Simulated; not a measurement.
# LiVSe2: magnetic order and moments

The task, for LiVSe2: test the held total moment.

Computed with an electronic-structure code (DFT PBE, scalar-relativistic, plane waves, PAW, unless a step's input says otherwise).

## (1) The structure to begin with

Symmetry: P-3m1, No. 164, trigonal system. Conventional cell: a = 3.534 Å, b = 3.534 Å, c = 6.459 Å, α = 90.00°, β = 90.00°, γ = 120.00°. Around Li (site symmetry -3m) lie 6 Se at 2.67 Å. V (site symmetry -3m) is surrounded by 6 Se at 2.54 Å. Around Se (site symmetry 3m) lie 3 V at 2.54 Å and 3 Li at 2.67 Å.

Structure file:

```cif
data_structure
_symmetry_space_group_name_H-M 'P-3m1'
_symmetry_Int_Tables_number 164
_cell_length_a 3.5342
_cell_length_b 3.5342
_cell_length_c 6.4592
_cell_angle_alpha 90.000
_cell_angle_beta 90.000
_cell_angle_gamma 120.000
_cell_volume 69.87
loop_
_atom_site_label
_atom_site_type_symbol
_atom_site_symmetry_multiplicity
_atom_site_Wyckoff_symbol
_atom_site_fract_x
_atom_site_fract_y
_atom_site_fract_z
_atom_site_occupancy
Li1 Li 1 b 0.00000 0.00000 0.50000 1
V1 V 1 a 0.00000 0.00000 0.00000 1
Se1 Se 2 d 0.33333 0.66667 0.23327 1
```

Source of the structure: the Materials Project (structure only). It is taken as it stands there.

## (2) The base input

input.yaml reads:

```yaml
crystal:
  lattice:
    - [3.5342255681, 0.0, 0.0]
    - [-1.767112784, 3.0607291247, 0.0]
    - [0.0, 0.0, 6.459159]
  atoms:
    - { symbol: Li, position: [0.0, 0.0, 0.5] }
    - { symbol: V, position: [0.0, 0.0, 0.0], spin: 1.92 }
    - { symbol: Se, position: [0.33333333, 0.66666667, 0.233269] }
    - { symbol: Se, position: [0.66666667, 0.33333333, 0.766731] }
basis:
  ecutwfc: 420
kpoints:
  mp_grid: { grid: [12, 12, 8] }
hamiltonian:
  xc: pbe
scf:
  occupations: { method: gaussian, width: 0.1 }
output:
  forces: true
  stress: true
  eigenvalues: true
  populations: true
  write_density: true
  write_potential: true
  elf: true
  volumetric_format: npy
magnetization:
  spin_polarized: true
```

Its results, from an earlier run: -3514.7016 eV/atom at zero smearing, pressure 4.20 GPa, largest force 0.096 eV/Å, no gap on the mesh, site moments V +1.74 μB, in 13 SCF cycles and 26 s.

## (3) Held total moment: 0 μB

input.yaml reads:

```yaml
crystal:
  lattice:
    - [3.5342255681, 0.0, 0.0]
    - [-1.767112784, 3.0607291247, 0.0]
    - [0.0, 0.0, 6.459159]
  atoms:
    - { symbol: Li, position: [0.0, 0.0, 0.5] }
    - { symbol: V, position: [0.0, 0.0, 0.0] }
    - { symbol: Se, position: [0.3333333333, 0.6666666667, 0.233269] }
    - { symbol: Se, position: [0.6666666667, 0.3333333333, 0.766731] }
basis:
  ecutwfc: 420
kpoints:
  mp_grid: { grid: [12, 12, 8] }
hamiltonian:
  xc: pbe
scf:
  occupations: { method: gaussian, width: 0.1 }
  lower_state_search: "off"
output:
  forces: true
  stress: true
  eigenvalues: true
magnetization:
  spin_polarized: true
  initial_magnetization: 0.0
  spin_locking: { lock_magnetization: hard }
```

Run with:

```bash
$ dft run input.yaml --threads 1 --pin off --max-ram 2560MiB --backend cpu --events-out ev --progress --plain --runs-dir out
```

What it wrote (excerpt; [...] marks lines left out):

```text
Warning: output.stress: scf.convergence.dr2_threshold = 1e-7 eV (the SCF's general default) is looser than the 4e-10 eV advised for a printed stress (1e-10 eV for each atom of the cell: 4). What an SCF threshold leaves in a stress goes as its square root, and in the free energy as the [...]
Warning: RAYON_NUM_THREADS=1 ignored (pool sized by the plan → 1); use --threads N
[...]
Pseudopotentials: kind: paw
Pseudopotential: Li, paw, valence charge 3, recommended cutoff 420 eV (normal), Li.paw
Pseudopotential: V, paw, valence charge 13, recommended cutoff 420 eV (normal), V.paw
Pseudopotential: Se, paw, valence charge 16, recommended cutoff 420 eV (normal), Se.paw
Functional definition: PBE
[...]
Crystal: 4 atoms, lattice volume = 69.871 Å³
Basis set: ecut = 420 eV, 1335 PW (Γ), exchange–correlation on 48×48×90 points (8 copies of the dense FFT grid, shifted against one another)
Bands: 29, of which v1, the nominal top of the filled ones, is band 24 counted from 1 (23 counted from 0)
Symmetry: 12 space group operations
Space group: P-3m1 (ITA 164), of the structure as read, at distance tolerance 4.1e-5 Å
k-points: 131 of 1152
[...]
SCF iter   1: F=—  HF=-14063.072522 eV  |F-HF|=—  |Δ(HF+E_count)|=         —  Δρ=1.20e-1 (↑1.20e-1 ↓1.20e-1)  dr2=7.16e1  dr2_m=0.00e0  M=0.000 μB ∫|m|=0.000 μB  β_m=0.30  ethr=3.10e-3  ⟨swp⟩=5.0  Hψ=13235  notcnv=0
[...]
spin=Collinear: Kerker preconditioning applied to the charge; magnetization (m = ρ↑ − ρ↓) channel mixes plain (no charge-response kernel on spin).
[...]
SCF iter  13: F=-14058.695201 eV  HF=-14058.695201 eV  |F-HF|=7.33e-9  |Δ(HF+E_count)|=   9.26e-9  Δρ=1.67e-6 (↑1.67e-6 ↓1.67e-6)  dr2=9.74e-9  dr2_m=0.00e0  M=0.000 μB ∫|m|=0.000 μB  ethr=2.08e-10  ⟨swp⟩=3.7  Hψ=11438  notcnv=0
[...]
SCF converged after 13 iterations
Stability checked in part: among states of this total moment the steps that led to this state did not find it unstable. No probe was made; neither looks for a lower state of another moment (fixed_total_moment; see scf.lower_state_search)
Magnetization: 0.0000 μB (24.0000 up, 24.0000 down)
Absolute magnetization: 0.0000 μB (∫|ρ↑−ρ↓|)
Spin contamination: 0.0000 ħ² per cell (⟨S²⟩ above its minimum at these occupations)
Per-site moments (μB) at R_I (Å): [(0.0, 1.1016007653169628), (0.0, 1.0463030842528263), (0.0, 1.0463030842528263), (0.0, 1.0463030842528263)]
Free energy (F): -14058.695201 eV
[...]
E sigma→0 (E₀):  -14058.689993 eV
Entropy (-TS):   -0.010417 eV (-2.604 meV/atom)
Fermi energy:    10.510629 (↑ 10.510629, ↓ 10.510629) eV
[...]
--- Forces (eV/Å), atoms counted from 1 ---
  atom   1  Li     0.00000000     0.00000000     0.00000000
  atom   2  V      0.00000000     0.00000000     0.00000000
  atom   3  Se    -0.00000000     0.00000000    -0.01254396
  atom   4  Se     0.00000000    -0.00000000     0.01254396
[...]
--- Stress (GPa, compression-positive) ---
       -0.486709      -0.000000      -0.000000
       -0.000000      -0.486709       0.000000
       -0.000000       0.000000       0.002307
  P = ⅓ Tr σ = -0.3237 GPa (-3.237 kbar)
--- Band table (eV; the first three rows and the last of 262) ---
[...]
```

It took 12 s on 1 thread of INTEL XEON PLATINUM 8581C at 2.10GHz (Emerald Rapids), shared host; peak memory 0.65 GiB.

Read-out: -3514.6725 eV/atom at zero smearing, pressure -0.32 GPa, largest force 0.013 eV/Å and no gap on the mesh. The log warns that no starting moments were given.

## (4) Held total moment: 0.38 μB

input.yaml, as its differences from that of step 3:

```diff
@@ -25,3 +25,3 @@
   spin_polarized: true
-  initial_magnetization: 0.0
+  initial_magnetization: 0.38
   spin_locking: { lock_magnetization: hard }
```

Run with:

```bash
$ dft run input.yaml --threads 1 --pin off --max-ram 2560MiB --backend cpu --events-out ev --progress --plain --runs-dir out
```

What it wrote (excerpt; [...] marks lines left out):

```text
[...]
SCF converged after 17 iterations
Stability checked in part: among states of this total moment the steps that led to this state did not find it unstable. No probe was made; neither looks for a lower state of another moment (fixed_total_moment; see scf.lower_state_search)
Magnetization: 0.3800 μB (24.1900 up, 23.8100 down)
Absolute magnetization: 0.4141 μB (∫|ρ↑−ρ↓|, with the PAW one-centre terms)
Spin contamination: 0.0146 ħ² per cell (⟨S²⟩ above its minimum at these occupations)
Per-site moments (μB) at R_I (Å): [(0.001422623164691307, 1.1016007653169628), (0.3392427058032568, 1.0463030842528263), (-0.005834092723612664, 1.0463030842528263), (-0.005834092723612422, 1.0463030842528263)]
Free energy (F): -14058.691698 eV
[...]
E sigma→0 (E₀):  -14058.683196 eV
Entropy (-TS):   -0.017004 eV (-4.251 meV/atom)
Fermi energy:    10.482986 (↑ 10.489415, ↓ 10.476556) eV
[...]
--- Forces (eV/Å), atoms counted from 1 ---
  atom   1  Li     0.00000000    -0.00000000     0.00000000
  atom   2  V      0.00000000     0.00000000     0.00000000
  atom   3  Se    -0.00000000     0.00000000     0.01764740
  atom   4  Se     0.00000000    -0.00000000    -0.01764740
[...]
--- Stress (GPa, compression-positive) ---
       -0.156958      -0.000000       0.000000
       -0.000000      -0.156958       0.000000
       -0.000000       0.000000       0.236865
  P = ⅓ Tr σ = -0.0257 GPa (-0.257 kbar)
--- Band table (eV; the first three rows and the last of 262) ---
[...]
```

Run time: 30 s. Hardware: 1 thread of INTEL XEON PLATINUM 8581C at 2.10GHz (Emerald Rapids), shared host; peak memory 0.69 GiB.

This run gives -3514.6708 eV/atom at zero smearing, pressure -0.03 GPa, largest force 0.018 eV/Å and no gap on the mesh. Site moments in spheres: V +0.34 μB; cell moment 0.38 μB.

## (5) Held total moment set to 0.75 μB

input.yaml, as its differences from that of step 4:

```diff
@@ -25,3 +25,3 @@
   spin_polarized: true
-  initial_magnetization: 0.38
+  initial_magnetization: 0.75
   spin_locking: { lock_magnetization: hard }
```

Run with:

```bash
$ dft run input.yaml --threads 1 --pin off --max-ram 2560MiB --backend cpu --events-out ev --progress --plain --runs-dir out
```

What it wrote (excerpt; [...] marks lines left out):

```text
[...]
SCF converged after 15 iterations
Stability checked in part: among states of this total moment the steps that led to this state did not find it unstable. No probe was made; neither looks for a lower state of another moment (fixed_total_moment; see scf.lower_state_search)
Magnetization: 0.7500 μB (24.3750 up, 23.6250 down)
Absolute magnetization: 0.8580 μB (∫|ρ↑−ρ↓|, with the PAW one-centre terms)
Spin contamination: 0.0340 ħ² per cell (⟨S²⟩ above its minimum at these occupations)
Per-site moments (μB) at R_I (Å): [(0.0008451545834033692, 1.1016007653169628), (0.6913089937021405, 1.0463030842528263), (-0.019762659129338337, 1.0463030842528263), (-0.019762659129338347, 1.0463030842528263)]
Free energy (F): -14058.698681 eV
[...]
E sigma→0 (E₀):  -14058.686006 eV
Entropy (-TS):   -0.025350 eV (-6.338 meV/atom)
Fermi energy:    10.465649 (↑ 10.417304, ↓ 10.513994) eV
[...]
--- Forces (eV/Å), atoms counted from 1 ---
  atom   1  Li     0.00000000    -0.00000000     0.00000000
  atom   2  V      0.00000000     0.00000000     0.00000000
  atom   3  Se    -0.00000000    -0.00000000     0.04585570
  atom   4  Se     0.00000000     0.00000000    -0.04585570
[...]
--- Stress (GPa, compression-positive) ---
        0.705370      -0.000000       0.000000
       -0.000000       0.705370       0.000000
        0.000000       0.000000       0.413337
  P = ⅓ Tr σ = 0.6080 GPa (6.080 kbar)
--- Band table (eV; the first three rows and the last of 262) ---
[...]
```

It took 25 s on 1 thread of INTEL XEON PLATINUM 8581C at 2.10GHz (Emerald Rapids), shared host; peak memory 0.69 GiB.

Result: -3514.6715 eV/atom at zero smearing, pressure 0.61 GPa, largest force 0.046 eV/Å and no gap on the mesh. Site moments in spheres: V +0.69 μB; cell moment 0.75 μB.

## (6) Held total moment: 1.12 μB

input.yaml, as its differences from that of step 5:

```diff
@@ -25,3 +25,3 @@
   spin_polarized: true
-  initial_magnetization: 0.75
+  initial_magnetization: 1.12
   spin_locking: { lock_magnetization: hard }
```

Run with:

```bash
$ dft run input.yaml --threads 1 --pin off --max-ram 2560MiB --backend cpu --events-out ev --progress --plain --runs-dir out
```

What it wrote (excerpt; [...] marks lines left out):

```text
Warning: output.stress: scf.convergence.dr2_threshold = 1e-7 eV (the SCF's general default) is looser than the 4e-10 eV advised for a printed stress (1e-10 eV for each atom of the cell: 4). What an SCF threshold leaves in a stress goes as its square root, and in the free energy as the [...]
Warning: RAYON_NUM_THREADS=1 ignored (pool sized by the plan → 1); use --threads N
[...]
Pseudopotentials: kind: paw
Pseudopotential: Li, paw, valence charge 3, recommended cutoff 420 eV (normal), Li.paw
Pseudopotential: V, paw, valence charge 13, recommended cutoff 420 eV (normal), V.paw
Pseudopotential: Se, paw, valence charge 16, recommended cutoff 420 eV (normal), Se.paw
Functional definition: PBE
[...]
Crystal: 4 atoms, lattice volume = 69.871 Å³
Basis set: ecut = 420 eV, 1335 PW (Γ), exchange–correlation on 48×48×90 points (8 copies of the dense FFT grid, shifted against one another)
Bands: 30, of which v1, the nominal top of the filled ones, is band 24 counted from 1 (23 counted from 0)
Symmetry: 12 space group operations
[...]
Magnetization: 1.1200 μB (24.5600 up, 23.4400 down)
Absolute magnetization: 1.2930 μB (∫|ρ↑−ρ↓|, with the PAW one-centre terms)
Spin contamination: 0.0348 ħ² per cell (⟨S²⟩ above its minimum at these occupations)
Per-site moments (μB) at R_I (Å): [(0.0005994611608187332, 1.1016007653169628), (1.0287162694999759, 1.0463030842528263), (-0.030916115048581515, 1.0463030842528263), (-0.030916115048581334, 1.0463030842528263)]
Free energy (F): -14058.727055 eV
[...]
E sigma→0 (E₀):  -14058.713606 eV
Entropy (-TS):   -0.026899 eV (-6.725 meV/atom)
Fermi energy:    10.473607 (↑ 10.371566, ↓ 10.575648) eV
[...]
--- Forces (eV/Å), atoms counted from 1 ---
  atom   1  Li     0.00000000    -0.00000000     0.00000000
  atom   2  V      0.00000000    -0.00000000     0.00000000
  atom   3  Se     0.00000000     0.00000000     0.04781781
  atom   4  Se    -0.00000000    -0.00000000    -0.04781781
[...]
--- Stress (GPa, compression-positive) ---
        1.829280      -0.000000       0.000000
       -0.000000       1.829280      -0.000000
        0.000000      -0.000000       0.427736
  P = ⅓ Tr σ = 1.3621 GPa (13.621 kbar)
--- Band table (eV; the first three rows and the last of 262) ---
[...]
```

Wall time 23 s (1 thread of INTEL XEON PLATINUM 8581C at 2.10GHz (Emerald Rapids), shared host); peak memory 0.69 GiB.

This run gives -3514.6784 eV/atom at zero smearing, pressure 1.36 GPa, largest force 0.048 eV/Å and no gap on the mesh. Site moments in spheres: V +1.03 μB; cell moment 1.12 μB.

## (7) Held total moment set to 1.5 μB

input.yaml, as its differences from that of step 6:

```diff
@@ -25,3 +25,3 @@
   spin_polarized: true
-  initial_magnetization: 1.12
+  initial_magnetization: 1.5
   spin_locking: { lock_magnetization: hard }
```

Run with:

```bash
$ dft run input.yaml --threads 1 --pin off --max-ram 2560MiB --backend cpu --events-out ev --progress --plain --runs-dir out
```

What it wrote (excerpt; [...] marks lines left out):

```text
Warning: output.stress: scf.convergence.dr2_threshold = 1e-7 eV (the SCF's general default) is looser than the 4e-10 eV advised for a printed stress (1e-10 eV for each atom of the cell: 4). What an SCF threshold leaves in a stress goes as its square root, and in the free energy as the [...]
Warning: RAYON_NUM_THREADS=1 ignored (pool sized by the plan → 1); use --threads N
[...]
Pseudopotentials: kind: paw
Pseudopotential: Li, paw, valence charge 3, recommended cutoff 420 eV (normal), Li.paw
Pseudopotential: V, paw, valence charge 13, recommended cutoff 420 eV (normal), V.paw
Pseudopotential: Se, paw, valence charge 16, recommended cutoff 420 eV (normal), Se.paw
Functional definition: PBE
[...]
Crystal: 4 atoms, lattice volume = 69.871 Å³
Basis set: ecut = 420 eV, 1335 PW (Γ), exchange–correlation on 48×48×90 points (8 copies of the dense FFT grid, shifted against one another)
Bands: 30, of which v1, the nominal top of the filled ones, is band 24 counted from 1 (23 counted from 0)
Symmetry: 12 space group operations
[...]
Magnetization: 1.5000 μB (24.7500 up, 23.2500 down)
Absolute magnetization: 1.7143 μB (∫|ρ↑−ρ↓|, with the PAW one-centre terms)
Spin contamination: 0.0430 ħ² per cell (⟨S²⟩ above its minimum at these occupations)
Per-site moments (μB) at R_I (Å): [(0.0014350613243344838, 1.1016007653169628), (1.3553198361800762, 1.0463030842528263), (-0.03792852468639538, 1.0463030842528263), (-0.037928524686395404, 1.0463030842528263)]
Free energy (F): -14058.771444 eV
[...]
E sigma→0 (E₀):  -14058.758085 eV
Entropy (-TS):   -0.026716 eV (-6.679 meV/atom)
Fermi energy:    10.466838 (↑ 10.342715, ↓ 10.590961) eV
[...]
--- Forces (eV/Å), atoms counted from 1 ---
  atom   1  Li     0.00000000    -0.00000000     0.00000000
  atom   2  V      0.00000000     0.00000000     0.00000000
  atom   3  Se    -0.00000000     0.00000000     0.05999830
  atom   4  Se     0.00000000    -0.00000000    -0.05999830
[...]
--- Stress (GPa, compression-positive) ---
        3.311188      -0.000000      -0.000000
       -0.000000       3.311188      -0.000000
        0.000000      -0.000000       0.555595
  P = ⅓ Tr σ = 2.3927 GPa (23.927 kbar)
--- Band table (eV; the first three rows and the last of 262) ---
[...]
```

It took 22 s on 1 thread of INTEL XEON PLATINUM 8581C at 2.10GHz (Emerald Rapids), shared host; peak memory 0.7 GiB.

Read-out: -3514.6895 eV/atom at zero smearing, pressure 2.39 GPa, largest force 0.060 eV/Å and no gap on the mesh. Site moments in spheres: V +1.36 μB; cell moment 1.50 μB.

## (8) Held total moment set to 1.88 μB

input.yaml, as its differences from that of step 7:

```diff
@@ -25,3 +25,3 @@
   spin_polarized: true
-  initial_magnetization: 1.5
+  initial_magnetization: 1.88
   spin_locking: { lock_magnetization: hard }
```

Run with:

```bash
$ dft run input.yaml --threads 1 --pin off --max-ram 2560MiB --backend cpu --events-out ev --progress --plain --runs-dir out
```

What it wrote (excerpt; [...] marks lines left out):

```text
[...]
SCF converged after 14 iterations
Stability checked in part: among states of this total moment the steps that led to this state did not find it unstable. No probe was made; neither looks for a lower state of another moment (fixed_total_moment; see scf.lower_state_search)
Magnetization: 1.8800 μB (24.9400 up, 23.0600 down)
Absolute magnetization: 2.1169 μB (∫|ρ↑−ρ↓|, with the PAW one-centre terms)
Spin contamination: 0.0525 ħ² per cell (⟨S²⟩ above its minimum at these occupations)
Per-site moments (μB) at R_I (Å): [(0.0037053042667112047, 1.1016007653169628), (1.6616561464948358, 1.0463030842528263), (-0.04192520444489557, 1.0463030842528263), (-0.041925204444895406, 1.0463030842528263)]
Free energy (F): -14058.813503 eV
[...]
E sigma→0 (E₀):  -14058.800034 eV
Entropy (-TS):   -0.026938 eV (-6.735 meV/atom)
Fermi energy:    10.411344 (↑ 10.329610, ↓ 10.493078) eV
[...]
--- Forces (eV/Å), atoms counted from 1 ---
  atom   1  Li     0.00000000    -0.00000000     0.00000000
  atom   2  V      0.00000000     0.00000000     0.00000000
  atom   3  Se    -0.00000000     0.00000000     0.08638265
  atom   4  Se    -0.00000000    -0.00000000    -0.08638265
[...]
--- Stress (GPa, compression-positive) ---
        5.203587      -0.000000      -0.000000
       -0.000000       5.203587      -0.000000
        0.000000      -0.000000       0.820945
  P = ⅓ Tr σ = 3.7427 GPa (37.427 kbar)
--- Band table (eV; the first three rows and the last of 262) ---
[...]
```

Run time: 24 s. Hardware: 1 thread of INTEL XEON PLATINUM 8581C at 2.10GHz (Emerald Rapids), shared host; peak memory 0.66 GiB.

Read-out: -3514.7000 eV/atom at zero smearing, pressure 3.74 GPa, largest force 0.086 eV/Å and no gap on the mesh. Site moments in spheres: V +1.66 μB; cell moment 1.88 μB.

## (9) Held total moment set to 2.25 μB

input.yaml, as its differences from that of step 8:

```diff
@@ -25,3 +25,3 @@
   spin_polarized: true
-  initial_magnetization: 1.88
+  initial_magnetization: 2.25
   spin_locking: { lock_magnetization: hard }
```

Run with:

```bash
$ dft run input.yaml --threads 1 --pin off --max-ram 2560MiB --backend cpu --events-out ev --progress --plain --runs-dir out
```

What it wrote (excerpt; [...] marks lines left out):

```text
Warning: output.stress: scf.convergence.dr2_threshold = 1e-7 eV (the SCF's general default) is looser than the 4e-10 eV advised for a printed stress (1e-10 eV for each atom of the cell: 4). What an SCF threshold leaves in a stress goes as its square root, and in the free energy as the [...]
Warning: RAYON_NUM_THREADS=1 ignored (pool sized by the plan → 1); use --threads N
[...]
Pseudopotentials: kind: paw
Pseudopotential: Li, paw, valence charge 3, recommended cutoff 420 eV (normal), Li.paw
Pseudopotential: V, paw, valence charge 13, recommended cutoff 420 eV (normal), V.paw
Pseudopotential: Se, paw, valence charge 16, recommended cutoff 420 eV (normal), Se.paw
Functional definition: PBE
[...]
Crystal: 4 atoms, lattice volume = 69.871 Å³
Basis set: ecut = 420 eV, 1335 PW (Γ), exchange–correlation on 48×48×90 points (8 copies of the dense FFT grid, shifted against one another)
Bands: 31, of which v1, the nominal top of the filled ones, is band 24 counted from 1 (23 counted from 0)
Symmetry: 12 space group operations
[...]
Magnetization: 2.2500 μB (25.1250 up, 22.8750 down)
Absolute magnetization: 2.3086 μB (∫|ρ↑−ρ↓|, with the PAW one-centre terms)
Spin contamination: 0.0373 ħ² per cell (⟨S²⟩ above its minimum at these occupations)
Per-site moments (μB) at R_I (Å): [(0.007720729396729797, 1.1016007653169628), (1.8219633673465034, 1.0463030842528263), (0.011740085287944891, 1.0463030842528263), (0.011740085287945371, 1.0463030842528263)]
Free energy (F): -14058.717722 eV
[...]
E sigma→0 (E₀):  -14058.704130 eV
Entropy (-TS):   -0.027184 eV (-6.796 meV/atom)
Fermi energy:    9.851832 (↑ 10.401273, ↓ 9.302391) eV
[...]
--- Forces (eV/Å), atoms counted from 1 ---
  atom   1  Li    -0.00000000    -0.00000000     0.00000000
  atom   2  V      0.00000000     0.00000000     0.00000000
  atom   3  Se     0.00000000    -0.00000000     0.18802742
  atom   4  Se    -0.00000000     0.00000000    -0.18802742
[...]
--- Stress (GPa, compression-positive) ---
        5.915102      -0.000000      -0.000000
       -0.000000       5.915102      -0.000000
       -0.000000      -0.000000       1.898231
  P = ⅓ Tr σ = 4.5761 GPa (45.761 kbar)
--- Band table (eV; the first three rows and the last of 262) ---
[...]
```

Wall time 27 s (1 thread of INTEL XEON PLATINUM 8581C at 2.10GHz (Emerald Rapids), shared host); peak memory 0.7 GiB.

This run gives -3514.6760 eV/atom at zero smearing, pressure 4.58 GPa, largest force 0.188 eV/Å and no gap on the mesh. Site moments in spheres: V +1.82 μB; cell moment 2.25 μB.

[end of part 1 of 2]
